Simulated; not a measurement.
# InAs (F-43m): settings compared, part 2 of 3

Earlier steps stand in the parts before.

## (3) Phonons, PBE

Input file input.yaml:

```yaml
crystal:
  lattice:
    - [0.0, 3.018, 3.018]
    - [3.018, 0.0, 3.018]
    - [3.018, 3.018, 0.0]
  atoms:
    - { symbol: In, position: [0.0, 0.0, 0.0] }
    - { symbol: As, position: [0.75, 0.75, 0.75] }
hamiltonian:
  xc: pbe
  pseudopotentials: { kind: paw }
kpoints:
  mp_grid: { grid: [6, 6, 6] }
scf:
  occupations: { method: fermi_dirac, width: 0.05 }
phonons:
  method: dfpt
  qmesh: [2, 2, 2]
  temperatures: { t_max: 1000, t_step: 100 }
  qpath:
    path:
      - [[0.0, 0.0, 0.0], [0.5, 0.0, 0.5], [0.5, 0.25, 0.75], [0.375, 0.375, 0.75], [0.0, 0.0, 0.0], [0.5, 0.5, 0.5], [0.625, 0.25, 0.625], [0.5, 0.25, 0.75], [0.5, 0.5, 0.5], [0.375, 0.375, 0.75]]
      - [[0.625, 0.25, 0.625], [0.5, 0.0, 0.5]]
    npoints: 8
```

Potentials or basis: built-in PAW.

Launch:

```
$ dft run input.yaml --threads 2 --pin off --max-ram 5632MiB --backend cpu --events-out ev --progress --plain --runs-dir out
```

What it wrote:

```text
Warning: phonons: the dynamical matrix that this run interpolates holds no multipole term above the dipole-dipole one, and a site of this crystal is no centre of inversion, so its interpolated transverse optical and acoustic branches and sound speeds can stay off near Gamma, and the density of states and the thermodynamics with them. What a run solves at a wave vector of phonons.qpoints, Gamma apart, where the deck admits one, is free of this, and under fd what a larger phonons.supercell samples
Warning: RAYON_NUM_THREADS=2 ignored (pool sized by the plan → 2); use --threads N
Engine: dft, x86_64-unknown-linux-gnu
Pseudopotentials: kind: paw
Pseudopotential: In, paw, valence charge 13, recommended cutoff 420 eV (normal), In.paw
Pseudopotential: As, paw, valence charge 15, recommended cutoff 420 eV (normal), As.paw
Functional definition: PBE
  parameter kappa = 0.804
  parameter beta = 0.06672455060314922
  exchange = pbe_x(kappa = kappa, mu = beta*pi^2/3)
  correlation = pbe_c(beta = beta)
Crystal: 2 atoms, lattice volume = 54.978 Å³
Basis set: ecut = 420 eV, 1067 PW (Γ), exchange–correlation on 60×60×60 points (8 copies of the dense FFT grid, shifted against one another)
Bands: 18, of which v1, the nominal top of the filled ones, is band 14 counted from 1 (13 counted from 0)
Symmetry: 24 space group operations
k-points: 16 of 216 (time reversal used)
Non-local potential: In, projectors of the file, l = 0: 2, l = 1: 2, l = 2: 2, l = 3: 2
Non-local potential: As, projectors of the file, l = 0: 2, l = 1: 2, l = 2: 3, l = 3: 1
PAW form: soft (Blöchl's): semilocal exchange-correlation on the pseudo side does not see the compensation charge
PAW one-centre angular grid: In, 590 points (default); XC on 64 Gauss nodes
PAW one-centre angular grid: As, 590 points (default); XC on 64 Gauss nodes
Initial density: superposition of atomic densities (neutral atoms: chi_scale 0, normalization atom), corrected by the library's trained network
Initial wavefunctions: pseudopotential atomic-orbital guess
Functional: x = pbe(κ = 0.804, μ = 0.2195149727645171), c = pbe(β = 0.06672455060314922)
SCF iter   1: F=—  HF=-10454.400916 eV  |F-HF|=—  |Δ(HF+E_count)|=         —  Δρ=2.14e-3  dr2=5.38e-3  ethr=1.77e-3  ⟨swp⟩=6.0  Hψ=1390  notcnv=0
preconditioner: auto → none  [insulator: Δε(μ)=0.941 eV  Ē_g=14.777 eV  σ=0.050 eV  W_gap=0.67  n_scr=14 (ndim 8)  ℏωp=21.2 eV  f_vac=0.106  D(μ)=0.13/eV (n_scr^D=0)  ε∞_Penn≈3.1]
SCF iter   2: F=—  HF=-10454.398396 eV  |F-HF|=—  |Δ(HF+E_count)|=   2.52e-3  Δρ=9.59e-4  dr2=5.11e-4  ethr=1.92e-5  ⟨swp⟩=2.0  Hψ=622  notcnv=0
SCF iter   3: F=—  HF=-10454.398279 eV  |F-HF|=—  |Δ(HF+E_count)|=   1.17e-4  Δρ=2.70e-4  dr2=4.49e-5  ethr=1.82e-6  ⟨swp⟩=2.0  Hψ=433  notcnv=0
SCF iter   4: F=—  HF=-10454.398312 eV  |F-HF|=—  |Δ(HF+E_count)|=   3.28e-5  Δρ=8.90e-5  dr2=4.08e-6  ethr=1.60e-7  ⟨swp⟩=2.0  Hψ=353  notcnv=0
SCF iter   5: F=—  HF=-10454.398317 eV  |F-HF|=—  |Δ(HF+E_count)|=   5.66e-6  Δρ=3.17e-5  dr2=5.63e-7  ethr=1.46e-8  ⟨swp⟩=2.0  Hψ=513  notcnv=0
SCF iter   6: F=—  HF=-10454.398317 eV  |F-HF|=—  |Δ(HF+E_count)|=   3.65e-8  Δρ=6.01e-6  dr2=1.42e-8  ethr=2.01e-9  ⟨swp⟩=2.0  Hψ=513  notcnv=0
[... 25 lines left out ...]
NSCF: frozen V_eff on 21 k-points
phonons: the run's symmetry doesn't show that the Born effective charges vanish, and it interpolates frequencies without the dipole-dipole term. In a polar insulator or semiconductor they then lack LO-TO splitting, and the branches near Gamma, sound speeds, density of states, thermodynamics and thermal conductivity can be off. Where the input admits it, phonons.dielectric: true or phonons.non_analytic_term supplies the term (a sheet's or wire's own needs phonons.isolated: true). The run goes on without its unit cell's response to a homogeneous field, whose tensors the term is made of, since a DFPT response about bands that are each full or empty needs each spin channel's highest filled band to stand apart from its lowest empty one at every k-point that it solves. Channel 0 fills its lowest 14 bands, and at k = (0, 0, 0) (k in fractional coordinates) the highest filled band, 7.927702 eV, and the lowest empty band, 7.927702 eV, cannot be told apart: 1.688e-14 eV apart, within the solve's uncertainty, 1.000e-5 eV. If they are one level, only part of it is filled, and the response would follow whichever part the eigensolver returned. If the two levels are distinct, lower that uncertainty (tighten scf.convergence.dr2_threshold (if unset, the value in force may already be tighter than the key's default, set by another part of the input; each SCF's setup event in the run's event stream (--events-out) reports it as dr2_threshold_ev); where that does not lower it, raise scf.n_extra_bands). Where the level is cut at k + q alone, scf.occupations.method: fixed can fill it evenly if scf.n_extra_bands reaches past it. Otherwise scf.occupations.method: fermi_dirac with the default scf.occupations.width fills such a level evenly, which leaves it partly filled; phonons of such a state are solved with smeared occupations, and only at a wavevector that carries the k mesh onto itself, and their frequencies are to be checked against a denser k mesh; the response to a homogeneous field is undefined for such a state. See scf.occupations.method, Limitations, in the input reference. phonons.dielectric: true is no way round that: under method: fd it ends the run on it; phonons.dielectric: false leaves the calculation out
NSCF: frozen V_eff on 16 k-points
NSCF: frozen V_eff on 30 k-points
DFPT response loops at q = (0, 0, 0) (fractional): preconditioner auto → Kerker (q_TF=auto, 2.438 Å⁻¹) (partly filled bands, converged f_vac=0.095); β = 1.00, the filter's whole step (`scf.mixing.beta` (0.50) is not read by the response loops under this deck's `scf.mixing.preconditioner`; to damp them name `kerker` or `kerker_dos`, under which they read `scf.mixing.beta`, and type it under 1.00, their step now; both keys bind the ground state too); Broyden in place of MSR1
NSCF: frozen V_eff on 136 k-points
DFPT response loops at q = (0, 0, -0.5) (fractional): mixed as the last ones told, above
NSCF: frozen V_eff on 92 k-points
DFPT response loops at q = (0, -0.5, -0.5) (fractional): mixed as the last ones told, above
SCF converged after 9 iterations
Free energy (F): -10454.398317 eV
Harris-Foulkes:  -10454.398317 eV  (|F-HF|=9.09e-12)
Internal energy: -10454.397352 eV  (E = F + TS)
E sigma→0 (E₀):  -10454.397835 eV
Entropy (-TS):   -0.000965 eV (-0.482 meV/atom)
Fermi energy:    7.964635 eV
--- Per-component energies (eV) ---
  E_band       = -309.705313
  E_kinetic    = 347.450807
  E_local      = -3267.871960  (includes V_loc(G=0)·N_el)
  E_nonlocal   = -303.257596
  E_hartree    = 1582.675999
  E_xc         = -294.808516
  E_vxc        = -178.998410  (∫ρ·V_xc dr)
  E_paw        = -5990.786703  (= ΣΔE_a)
  E_vpaw       = -72.380108  (= ΣTr[D̂ρ^β])
  E_aug_tail   = 0.000035  (compensation charges beyond the density's cutoff)
  E_ewald      = -2527.799418
  E_smearing   = -0.000965  (= −TS)
  E_closure    = 0.000000  (closes the sum)
  Σ components = -10454.398317   (vs F -10454.398317, Δ=0.00e0)
--- Band table (eV; the first three rows and the last of 16) ---
  k-point 0: bands = ["-27.0400", "-27.0400", "-27.0400", "-27.0320", "-27.0320", "-6.4762", "-6.4762", "-6.4762", "-6.3484", "-6.3484", "-3.9714", "7.7554", "7.9278", "7.9278", "7.9278", "11.8439", "11.8439", "11.8439"]
  k-point 1: bands = ["-27.0400", "-27.0400", "-27.0400", "-27.0319", "-27.0319", "-6.5110", "-6.4662", "-6.4662", "-6.3484", "-6.3484", "-3.6861", "5.4230", "7.6119", "7.6119", "9.1908", "12.2585", "12.2907", "12.2907"]
  k-point 2: bands = ["-27.0401", "-27.0398", "-27.0398", "-27.0318", "-27.0318", "-6.5739", "-6.4498", "-6.4498", "-6.3446", "-6.3446", "-2.9766", "3.1780", "7.1298", "7.1298", "9.0519", "12.6554", "12.6554", "14.0972"]
  k-point 15: bands = ["-27.0402", "-27.0397", "-27.0395", "-27.0320", "-27.0316", "-6.6457", "-6.4160", "-6.3995", "-6.3705", "-6.3353", "-1.8997", "2.1764", "5.1013", "5.1568", "11.0182", "11.3827", "14.3878", "14.9372"]
--- Phonons (Γ-DFPT): 2 representative perturbations + reference (Σ response iterations 6) ---
  ASR residual: 1.008e-4 → 0.000e0 eV/Å²; symmetrization residual: 4.920e-6 eV/Å²
  ASR residual per site (eV/Å²): 1.01e-4 5.40e-5
  Γ frequencies (cm⁻¹): 0.00 0.00 0.00 216.47 216.47 216.47
--- Phonons (arbitrary-q DFPT): 3 irreducible q on the 2×2×2 mesh ---
  q = [0.0000, 0.0000, 0.0000] (star 1, of the zone-centre solve; hermiticity 1.26e-6, symmetrization 6.21e-12): -0.00 -0.00 -0.00 216.47 216.47 216.47
  q = [0.0000, 0.0000, -0.5000] (star 4, 2 solved perturbations on 68 of 216 k-point pairs; hermiticity 1.12e-6, symmetrization 1.61e-12): 35.10 35.10 149.59 213.46 220.98 220.98
  q = [0.0000, -0.5000, -0.5000] (star 3, 4 solved perturbations in 152 linear systems a pass and spin channel, the states on 46 of 216 k-point pairs; hermiticity 1.83e-6, symmetrization 8.69e-13): 40.69 40.69 171.65 201.69 223.38 223.38
  sum rule: each row above includes the acoustic sum rule's correction from the zone centre's row sums; it moved no ω² by more than (0.49 cm⁻¹)²
  mesh force constants: q→R imaginary residual 5.40e-17; ASR residual 1.008e-4 → 0.000e0 eV/Å²; symmetrization residual 7.105e-15 eV/Å²
  interpolated dispersion: 82 rows × 6 modes
  density of states and harmonic sums: on the 18×18×18 q-mesh, interpolated from the force constants of a 2×2×2 supercell (no non-analytic term)
  largest difference from the sums on the solved wave vectors: F 6.48e-2 eV, S 9.70e-5 and C_V 3.23e-5 eV/K
  zero-point energy: 0.054763 eV/cell   skipped modes (ω ≤ 0): 3   left out of the sums: 8.57e-5 of the cell's modes: C_V's classical limit lies that fraction below 3 k_B per atom; for a crystal, a wire or a layer, F and S can be off by more, and a phonons.interpolated_qmesh denser along its periods is the remedy for the sampling
```

It took 34 s on 2 threads of Intel Xeon at 2.70GHz, shared host; peak memory 0.56 GiB.

What came out:

```
Free energy              : -10454.3983 eV
Band gap on the k mesh   : none (metal or under the smearing width)
Highest phonon frequency : 223 cm⁻¹
```

Phonon frequencies in cm⁻¹ (negative: imaginary):
```
                q point            frequencies
  (0.000, 0.000, 0.000)      0 0 0 216 216 216
 (0.000, 0.000, -0.500)  35 35 150 213 221 221
(0.000, -0.500, -0.500)  41 41 172 202 223 223
```

Caveat: the q mesh is small, so phonon branches between its points and thermal values are rough; this crystal is a semiconductor, whose small gap the functional closes, so the metal is an error of the method.

(Part 2 of 3 ends here.)
